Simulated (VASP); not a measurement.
# Ni3Ge (Pm-3m) in VASP: reference runs

Reference runs on Ni3Ge: the cell as given and a disturbed copy.

Everything below comes from runs of VASP 6.6.1. Logs are shortened: lines on timing, memory, paths and dates and some standing lists are left out, and cuts for length are marked.

## Step 1: The structure

Symmetry: Pm-3m, No. 221, cubic system. The conventional cell has a = 3.530 Å, b = 3.530 Å, c = 3.530 Å, α = 90.00°, β = 90.00°, γ = 90.00°. Ge (site symmetry m-3m) is surrounded by 12 Ni at 2.50 Å. Ni (site symmetry 4/mmm) is surrounded by 4 Ge at 2.50 Å and 8 Ni at 2.50 Å.

The cell comes from a database or a generator and needn't be the stable form of this composition.

## Step 2: Single point, PBE, collinear spin, ferromagnetic start

INCAR

```
PREC = Accurate
ENCUT = 520
EDIFF = 1E-7
ISMEAR = -1
SIGMA = 0.05
LREAL = False
LASPH = True
NELM = 100
ALGO = Normal
ISIF = 2
LWAVE = False
LCHARG = False
ISPIN = 2
MAGMOM = 0 1 1 1
LORBIT = 11
LMAXMIX = 4
GGA = PE
NBANDS = 34
```

KPOINTS

```
Automatic mesh
0
Gamma
  8 8 8
```

POSCAR

```
Ni3Ge
1.0
    3.5303341067      0.0000000000      0.0000000000
    0.0000000000      3.5303341067      0.0000000000
    0.0000000000      0.0000000000      3.5303341067
Ge Ni
1 3
Direct
    0.0000000000      0.0000000000      0.0000000000
    0.5000000000      0.5000000000      0.0000000000
    0.0000000000      0.5000000000      0.5000000000
    0.5000000000      0.0000000000      0.5000000000
```

Potentials or basis: VASP PAW PBE potentials, release 64 (Ge_d, Ni).

Command:

```bash
> cat potpaw_PBE.64/Ge_d/POTCAR potpaw_PBE.64/Ni/POTCAR > POTCAR
> mpirun -np 1 vasp_std > vasp.out
```

OUTCAR:

```text
PREC = Accurate
   ENCUT = 520
   EDIFF = 1E-7
   ISMEAR = -1
   LREAL = False
   LASPH = True
   NELM = 100
   ISIF = 2
   ISPIN = 2
   LORBIT = 11
   GGA = PE

 ion  position               nearest neighbor table
   1  0.000  0.000  0.000-   2 2.50   3 2.50   4 2.50   3 2.50   4 2.50   2 2.50   3 2.50   3 2.50
                             2 2.50   4 2.50   4 2.50   2 2.50
   2  0.500  0.500  0.000-   1 2.50   3 2.50   4 2.50   3 2.50   4 2.50   1 2.50   4 2.50   4 2.50
                             1 2.50   3 2.50   3 2.50   1 2.50
   3  0.000  0.500  0.500-   1 2.50   2 2.50   4 2.50   1 2.50   2 2.50   1 2.50   4 2.50   1 2.50
                             2 2.50   4 2.50   2 2.50   4 2.50
   4  0.500  0.000  0.500-   1 2.50   2 2.50   3 2.50   1 2.50   2 2.50   2 2.50   3 2.50   2 2.50
                             1 2.50   3 2.50   1 2.50   3 2.50

  LATTYP: Found a simple cubic cell.
 ALAT       =     3.5303341067

  Lattice vectors:

 A1 = (   3.5303341067,   0.0000000000,   0.0000000000)
 A2 = (   0.0000000000,   3.5303341067,   0.0000000000)
 A3 = (   0.0000000000,   0.0000000000,   3.5303341067)

Analysis of symmetry for initial positions (statically):
=====================================================================
 Subroutine PRICEL returns:
 Original cell was already a primitive cell.

 Routine SETGRP: Setting up the symmetry group for a
 simple cubic supercell.

 Subroutine GETGRP returns: Found 48 space group operations
 (whereof 48 operations were pure point group operations)
 out of a pool of 48 trial point group operations.

The static configuration has the point symmetry O_h .

Analysis of symmetry for dynamics (positions and initial velocities):
=====================================================================
 Subroutine PRICEL returns:
 Original cell was already a primitive cell.

 Routine SETGRP: Setting up the symmetry group for a
 simple cubic supercell.

 Subroutine GETGRP returns: Found 48 space group operations
 (whereof 48 operations were pure point group operations)
 out of a pool of 48 trial point group operations.

The dynamic configuration has the point symmetry O_h .

Analysis of structural, dynamic, and magnetic symmetry:
=====================================================================
 Subroutine PRICEL returns:
 Original cell was already a primitive cell.

 Routine SETGRP: Setting up the symmetry group for a
 simple cubic supercell.

 Subroutine GETGRP returns: Found 48 space group operations
 (whereof 48 operations were pure point group operations)
 out of a pool of 48 trial point group operations.

The overall configuration has the point symmetry O_h .

 Subroutine INISYM returns: Found 48 space group operations
 (whereof 48 operations are pure point group operations),
 and found     1 'primitive' translations

----------------------------------------------------------------------------------------

                                     Primitive cell

  volume of cell :      43.9995

  direct lattice vectors                    reciprocal lattice vectors
     3.530334107  0.000000000  0.000000000     0.283259309  0.000000000  0.000000000
     0.000000000  3.530334107  0.000000000     0.000000000  0.283259309  0.000000000
     0.000000000  0.000000000  3.530334107     0.000000000  0.000000000  0.283259309

  length of vectors
     3.530334107  3.530334107  3.530334107     0.283259309  0.283259309  0.283259309

  position of ions in fractional coordinates (direct lattice)
     0.000000000  0.000000000  0.000000000
     0.500000000  0.500000000  0.000000000
     0.000000000  0.500000000  0.500000000
     0.500000000  0.000000000  0.500000000

  ion indices of the primitive-cell ions
   primitive index   ion index
                 1           1
                 2           2
                 3           3
                 4           4

----------------------------------------------------------------------------------------

 KPOINTS: Automatic mesh

Automatic generation of k-mesh.
 Grid dimensions read from file:
 generate k-points for:    8    8    8

 Generating k-lattice:

  Cartesian coordinates                     Fractional coordinates (reciprocal lattice)
     0.035407414  0.000000000  0.000000000     0.125000000  0.000000000  0.000000000
     0.000000000  0.035407414  0.000000000     0.000000000  0.125000000  0.000000000
     0.000000000  0.000000000  0.035407414     0.000000000  0.000000000  0.125000000

  Length of vectors
     0.035407414  0.035407414  0.035407414

  Shift w.r.t. Gamma in fractional coordinates (k-lattice)
     0.000000000  0.000000000  0.000000000

 Subroutine IBZKPT returns following result:
 ===========================================

 Found     35 irreducible k-points:

 Following reciprocal coordinates:
            Coordinates               Weight
  0.000000  0.000000  0.000000      1.000000
  0.125000  0.000000  0.000000      6.000000
  0.250000  0.000000  0.000000      6.000000
  0.375000  0.000000  0.000000      6.000000
  0.500000  0.000000  0.000000      3.000000
  0.125000  0.125000  0.000000     12.000000
[... 16 lines left out ...]
  0.375000  0.375000  0.125000     24.000000
  0.500000  0.375000  0.125000     24.000000
 [... further k-points ...]
   k-points           NKPTS =     35   k-points in BZ     NKDIM =     35   number of bands    NBANDS=     34
   number of dos      NEDOS =    301   number of ions     NIONS =      4
   total plane-waves  NPLWV =  21952
   dimension x,y,z NGX =    28 NGY =   28 NGZ =   28
   dimension x,y,z NGXF=    56 NGYF=   56 NGZF=   56
   ions per type =               1   3
   NGX,Y,Z   is equivalent  to a cutoff of  13.19, 13.19, 13.19 a.u.
   NGXF,Y,Z  is equivalent  to a cutoff of  26.37, 26.37, 26.37 a.u.
 SYSTEM =  unknown system
   PREC   = accura    normal or accurate (medium, high low for compatibility)
   ISTART =      0    job   : 0-new  1-cont  2-samecut
   ICHARG =      2    charge: 1-file 2-atom 10-const
   ISPIN  =      2    spin polarized calculation?
   LNONCOLLINEAR =      F non collinear calculations
   LSORBIT =      F    spin-orbit coupling
   LASPH  =      T    aspherical Exc in radial PAW
   ENCUT  =  520.0 eV  38.22 Ry    6.18 a.u.   6.56  6.56  6.56*2*pi/ulx,y,z
   NELM   =    100;   NELMIN=  2; NELMDL= -5     # of ELM steps
   EDIFF  = 0.1E-06   stopping-criterion for ELM
   LREAL  =      F    real-space projection
   EDIFFG = 0.1E-05   stopping-criterion for IOM
   NSW    =      0    number of steps for IOM
   IBRION =     -1    ionic relax: 0-MD 1-quasi-New 2-CG
   NFREE  =      0    steps in history (QN), initial steepest desc. (CG)
   ISIF   =      2    stress and relaxation
   ISYM   =      2    0-nonsym 1-usesym 2-fastsym
   POTIM  = 0.5000    time-step for ionic-motion
   TEBEG  =    0.0;   TEEND  =   0.0 temperature during run
   PSTRESS=    0.0 pullay stress
   NELECT =      44.0000    total number of electrons
   NUPDOWN=      -1.0000    fix difference up-down
   EMIN   =  10.00;   EMAX   =-10.00  energy-range for DOS
   EFERMI =   0.00;   METHOD = LEGACY
   ISMEAR =    -1;   SIGMA  =   0.05  broadening in eV -4-tet -1-fermi 0-gaus
   EFERMI_NEDOS =   21; number of points for ismear=-14 and -15
   IALGO  =     38    algorithm
   IMIX   =      4    mixing-type and parameters
     AMIX     =   0.40;   BMIX     =  1.00
     AMIX_MAG =   1.60;   BMIX_MAG =  1.00
  volume/ion in A,a.u.               =      11.00        74.23
  Fermi-wavevector in a.u.,A,eV,Ry     =   1.637105  3.093680 36.465156  2.680113
  Thomas-Fermi vector in A             =   2.728300
   LORBIT       =     11    0 simple, 1 ext, 2 COOP (PROOUT), +10 PAW based schemes
   GGA     = PE    functional components
   LHFCALC =     F    Hartree Fock is set to
   AEXX    =    0.0000 exact exchange contribution
   IVDW    =     0    specifies the selected vdW correction
   LEPSILON=     F    determine dielectric tensor
   LRPA    =     F    only Hartree local field effects (RPA)
 spin polarized calculation
  energy-cutoff  :      520.00
  volume of cell :       44.00
 maximum number of plane-waves:      1213
 NGX is ok and might be reduce to    28
   NGX = 13   NGY = 13   NGZ = 13

 number of electron      43.9999972 magnetization      -0.0000983

 number of electron      43.9999972 magnetization       0.0005090

 Free energy of the ion-electron system (eV)
  ---------------------------------------------------
  ext. energy  EPLUGINS =         0.00000000
  ---------------------------------------------------
  free energy    TOTEN  =       -22.05491397 eV

  energy without entropy =      -22.03687824  energy(sigma->0) =      -22.04589611

 E-fermi :  10.3767     XC(G=0): -13.4800

 val. band max:       10.3122771142   @ k =   0.1250   0.1250   0.0000
 cond. band min:      10.3833488911   @ k =   0.5000   0.3750   0.3750
 fundamental gap:      0.0710717770
 Fermi energy:        10.3766755992

 spin component 1

 k-point     1 :       0.0000    0.0000    0.0000
  band No.  band energies     occupation
      1     -14.3254      1.00000
      2     -14.3254      1.00000
      3     -14.3111      1.00000
      4     -14.3111      1.00000
      5     -14.3111      1.00000
      6      -2.1655      1.00000
[... 877 lines left out ...]
     33      25.5743      0.00000
     34      27.6607      0.00000

 [... further k-points ...]

 spin component 2

 k-point     1 :       0.0000    0.0000    0.0000
  band No.  band energies     occupation
      1     -14.3254      1.00000
      2     -14.3254      1.00000
      3     -14.3111      1.00000
      4     -14.3111      1.00000
      5     -14.3111      1.00000
      6      -2.1656      1.00000
[... 877 lines left out ...]
     33      25.5743      0.00000
     34      27.6607      0.00000

 [... further k-points ...]

------------------------ aborting loop because EDIFF is reached ----------------------------------------

  FORCE on cell =-STRESS in cart. coord.  units (eV):
  Direction    XX          YY          ZZ          XY          YZ          ZX
  --------------------------------------------------------------------------------------
  -------------------------------------------------------------------------------------
  Total        2.3677876      2.3677876      2.3677876      0.0000000      0.0000000     -0.0000000
  in kB       86.2195783     86.2195783     86.2195783      0.0000000      0.0000000     -0.0000000
  external PRESSURE =      86.2195783 kB  Pullay stress =       0.0000000 kB

 VOLUME and BASIS-vectors are now :
 -----------------------------------------------------------------------------
  energy-cutoff  :      520.00
  volume of cell :       44.00
      direct lattice vectors                 reciprocal lattice vectors
     3.530334107  0.000000000  0.000000000     0.283259309  0.000000000  0.000000000
     0.000000000  3.530334107  0.000000000     0.000000000  0.283259309  0.000000000
     0.000000000  0.000000000  3.530334107     0.000000000  0.000000000  0.283259309

 POSITION                                       TOTAL-FORCE (eV/Angst)
 -----------------------------------------------------------------------------------
      0.00000      0.00000      0.00000         0.000000      0.000000      0.000000
      1.76517      1.76517      0.00000         0.000000      0.000000      0.000000
      0.00000      1.76517      1.76517         0.000000      0.000000      0.000000
      1.76517      0.00000      1.76517         0.000000      0.000000      0.000000
 -----------------------------------------------------------------------------------
    total drift:                                0.000000      0.000000      0.000000

  FREE ENERGIE OF THE ION-ELECTRON SYSTEM (eV)
  ---------------------------------------------------
  free  energy   TOTEN  =       -22.0549139730 eV

  energy  without entropy=      -22.0368782397  energy(sigma->0) =      -22.04589611

 total charge

# of ion       s       p       d       tot
------------------------------------------
    1        1.091   1.239  10.144  12.475
    2        0.474   0.543   8.432   9.449
    3        0.474   0.543   8.432   9.449
    4        0.474   0.543   8.432   9.449
--------------------------------------------------
tot          2.512   2.870  35.441  40.823

 magnetization (x)

# of ion       s       p       d       tot
------------------------------------------
    1        0.000  -0.000  -0.000  -0.000
    2       -0.000  -0.000   0.000   0.000
    3       -0.000  -0.000   0.000   0.000
    4       -0.000  -0.000   0.000   0.000
--------------------------------------------------
tot         -0.000  -0.000   0.000   0.000
```

Run time: 90 s. Hardware: 1 thread of Intel Xeon Platinum 8488C (Sapphire Rapids), shared host; peak memory 0.21 GiB.

Results:

- Free energy: -22.0549 eV
- Pressure: 8.6 GPa
- Band gap on the k mesh: none (metal or under the smearing width)
- Net moment: 0.00 μB per cell
- Valence electrons inside the program's atomic spheres: Ge 12.47; Ni 9.45

## Step 3: Single point, PBE, collinear spin, ferromagnetic start (atoms moved at random, drawn with an rms of 0.05 Å)

INCAR

```
PREC = Accurate
ENCUT = 520
EDIFF = 1E-7
ISMEAR = -1
SIGMA = 0.05
LREAL = F
LASPH = T
NELM = 120
ALGO = Normal
ISIF = 2
LWAVE = F
LCHARG = F
ISPIN = 2
MAGMOM = 0 1 1 1
LORBIT = 11
LMAXMIX = 4
GGA = PE
NBANDS = 34
```

KPOINTS

```
regular mesh
0
Gamma
  8 8 8
```

POSCAR

```
Ni3Ge
1.0
    3.5303341067      0.0000000000      0.0000000000
    0.0000000000      3.5303341067      0.0000000000
    0.0000000000      0.0000000000      3.5303341067
Ge Ni
1 3
Direct
    0.0148160000      0.0061330000     -0.0041840000
    0.4906550000      0.4997770000      0.0035350000
   -0.0045840000      0.4970620000      0.5013130000
    0.4873970000      0.0024950000      0.4968110000
```

Potentials or basis: VASP PAW PBE potentials, release 64 (Ge_d, Ni).

Command:

```bash
> cat potpaw_PBE.64/Ge_d/POTCAR potpaw_PBE.64/Ni/POTCAR > POTCAR
> mpirun -np 1 vasp_std > vasp.out
```

OUTCAR:

```text
PREC = Accurate
   ENCUT = 520
   EDIFF = 1E-7
   ISMEAR = -1
   LREAL = F
   LASPH = T
   NELM = 120
   ISIF = 2
   ISPIN = 2
   LORBIT = 11
   GGA = PE

 ion  position               nearest neighbor table
   1  0.015  0.006  0.996-   2 2.42   4 2.43   4 2.43   2 2.45   3 2.46   3 2.49   3 2.51   3 2.53
                             2 2.54   4 2.56   4 2.57   2 2.57
   2  0.491  0.500  0.004-   1 2.42   1 2.45   4 2.47   3 2.48   4 2.49   3 2.49   3 2.50   4 2.51
                             3 2.51   4 2.52   1 2.54   1 2.57
   3  0.995  0.497  0.501-   1 2.46   4 2.46   2 2.48   1 2.49   2 2.49   4 2.49   2 2.50   4 2.50
                             1 2.51   2 2.51   4 2.53   1 2.53
   4  0.487  0.002  0.497-   1 2.43   1 2.43   3 2.46   2 2.47   2 2.49   3 2.49   3 2.50   2 2.51
                             2 2.52   3 2.53   1 2.56   1 2.57

  LATTYP: Found a simple cubic cell.
 ALAT       =     3.5303341067

  Lattice vectors:

 A1 = (   3.5303341067,   0.0000000000,   0.0000000000)
 A2 = (   0.0000000000,   3.5303341067,   0.0000000000)
 A3 = (   0.0000000000,   0.0000000000,   3.5303341067)

Analysis of symmetry for initial positions (statically):
=====================================================================
 Subroutine PRICEL returns:
 Original cell was already a primitive cell.

 Routine SETGRP: Setting up the symmetry group for a
 simple cubic supercell.

 Subroutine GETGRP returns: Found  1 space group operations
 (whereof  1 operations were pure point group operations)
 out of a pool of 48 trial point group operations.

The static configuration has the point symmetry C_1 .

Analysis of symmetry for dynamics (positions and initial velocities):
=====================================================================
 Subroutine PRICEL returns:
 Original cell was already a primitive cell.

 Routine SETGRP: Setting up the symmetry group for a
 simple cubic supercell.

 Subroutine GETGRP returns: Found  1 space group operations
 (whereof  1 operations were pure point group operations)
 out of a pool of 48 trial point group operations.
[... 171 lines left out ...]

 val. band max:       10.3111080339   @ k =   0.0000  -0.1250   0.1250
 cond. band min:      10.3803191281   @ k =   0.3750   0.5000   0.3750
 fundamental gap:      0.0692110942
 Fermi energy:        10.3748514983

 spin component 1

 k-point     1 :       0.0000    0.0000    0.0000
  band No.  band energies     occupation
      1     -14.3249      1.00000
      2     -14.3241      1.00000
      3     -14.3110      1.00000
      4     -14.3109      1.00000
      5     -14.3090      1.00000
      6      -2.1701      1.00000
[... 877 lines left out ...]
     33      23.6815      0.00000
     34      27.9083      0.00000

 [... further k-points ...]

 spin component 2

 k-point     1 :       0.0000    0.0000    0.0000
  band No.  band energies     occupation
      1     -14.3249      1.00000
      2     -14.3241      1.00000
      3     -14.3110      1.00000
      4     -14.3109      1.00000
      5     -14.3090      1.00000
      6      -2.1701      1.00000
[... 877 lines left out ...]
     33      23.6815      0.00000
     34      27.9082      0.00000

 [... further k-points ...]

------------------------ aborting loop because EDIFF is reached ----------------------------------------

  FORCE on cell =-STRESS in cart. coord.  units (eV):
  Direction    XX          YY          ZZ          XY          YZ          ZX
  --------------------------------------------------------------------------------------
  -------------------------------------------------------------------------------------
  Total        2.5401460      2.5317339      2.5460586      0.0291043     -0.0215194     -0.0087063
  in kB       92.4957613     92.1894495     92.7110611      1.0597927     -0.7835990     -0.3170286
  external PRESSURE =      92.4654240 kB  Pullay stress =       0.0000000 kB

 VOLUME and BASIS-vectors are now :
 -----------------------------------------------------------------------------
  energy-cutoff  :      520.00
  volume of cell :       44.00
      direct lattice vectors                 reciprocal lattice vectors
     3.530334107  0.000000000  0.000000000     0.283259309  0.000000000  0.000000000
     0.000000000  3.530334107  0.000000000     0.000000000  0.283259309  0.000000000
     0.000000000  0.000000000  3.530334107     0.000000000  0.000000000  0.283259309

 POSITION                                       TOTAL-FORCE (eV/Angst)
 -----------------------------------------------------------------------------------
      0.05231      0.02165      3.51556        -0.697901     -0.217519      0.069531
      1.73218      1.76438      0.01248         0.462499      0.160951     -0.160656
      3.51415      1.75479      1.76980        -0.329421      0.239726     -0.023921
      1.72067      0.00881      1.75391         0.564823     -0.183158      0.115045
 -----------------------------------------------------------------------------------
    total drift:                               -0.000692      0.000336     -0.000707

  FREE ENERGIE OF THE ION-ELECTRON SYSTEM (eV)
  ---------------------------------------------------
  free  energy   TOTEN  =       -22.0127373577 eV

  energy  without entropy=      -21.9949128538  energy(sigma->0) =      -22.00382511

 total charge

# of ion       s       p       d       tot
------------------------------------------
    1        1.093   1.244  10.146  12.483
    2        0.475   0.545   8.435   9.455
    3        0.474   0.543   8.433   9.450
    4        0.475   0.546   8.435   9.456
--------------------------------------------------
tot          2.516   2.878  35.449  40.843

 magnetization (x)

# of ion       s       p       d       tot
------------------------------------------
    1       -0.000  -0.000  -0.000  -0.000
    2       -0.000  -0.000   0.000   0.000
    3       -0.000  -0.000   0.000   0.000
    4       -0.000  -0.000   0.000   0.000
--------------------------------------------------
tot         -0.000  -0.000   0.000   0.000
```

It took 11 min on 1 thread of Intel Xeon Platinum 8488C (Sapphire Rapids), shared host; peak memory 0.6 GiB.

Results:

```yaml
Free_energy: -22.0127 eV
Pressure: 9.2 GPa
Largest_force: 0.734 eV/Å
Band_gap_on_the_k_mesh: none (metal or under the smearing width)
Net_moment: 0.00 μB per cell
Valence_electrons_inside_the_program's_atomic_spheres: Ge 12.48; Ni 9.46, 9.45
```

Forces in eV/Å, atoms in the order of the input:
```
Ge  -0.698 -0.218  0.070
Ni   0.462  0.161 -0.161
Ni  -0.329  0.240 -0.024
Ni   0.565 -0.183  0.115
```
